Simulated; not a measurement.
**Calculated 209Bi nuclear quadrupole resonance for TiBi2O5**

Cell: a computed structure from the Materials Project (it need not be an observed phase), atoms as given.

Space group Cmc2_1 (No. 36); a = 15.8474, b = 5.5821, c = 5.5181 Å.

| site | Wyckoff | site symmetry | x | y | z |
| --- | --- | --- | --- | --- | --- |
| Ti | 4a | m.. | 0.5000 | 0.3089 | 0.7695 |
| Bi | 8b | 1 | 0.6699 | 0.7890 | 0.7331 |
| O7 | 8b | 1 | 0.5952 | 0.1500 | 0.8415 |
| O9 | 8b | 1 | 0.7495 | 0.9809 | 0.0115 |
| O15 | 4a | m.. | 0.5000 | 0.5882 | 0.9495 |

One atom of each set is listed; the run and its k-mesh use a cell of 16 atoms with edges of 8.40, 8.40, 5.52 Å.

Method: Kohn–Sham DFT, PBE, plane waves and PAW, scalar-relativistic, 420 eV cutoff, Γ-centred 4×4×4 k-points, Fermi–Dirac smearing 0.02 eV.

209Bi: I = 9/2, Q = -516.0 mb (year-2017 value). Static lattice, zero field.

(1) The simulated lines lie at 35.2, 46.4, 50.9, 71.0 MHz. What are |C_Q|, η and |V_zz| at Bi?

Answers

(1) For I = 9/2 and η = 0 the lines are |C_Q|/24 times 1, 2, 3 and 4; η shifts the lowest up most. Here |C_Q| = 439 MHz, η = 0.60 and |V_zz| = 35.2 × 10²¹ V/m². The calculation gives V_zz negative; the lines don't show the sign. The site has 6 O at 2.18–2.64 Å.

Spin–orbit coupling is left out, which by the program's warning shifts gradients at and beside heavy atoms such as Bi by some per cent, and by up to a factor of two. Newer work puts Q(²⁰⁹Bi) near −420 mb, which would lower these couplings by about a fifth.

Hardware: 1 thread of Intel Xeon Platinum 8259CL CPU @ 2.50GHz (Skylake/Cascade Lake) (x86_64; 32 cores open to the job, memory cap 2.5 GiB, no GPU), a shared host with a load of 0.5 a core. Wall time 59 s, CPU time 59 s, peak memory 0.77 GiB.
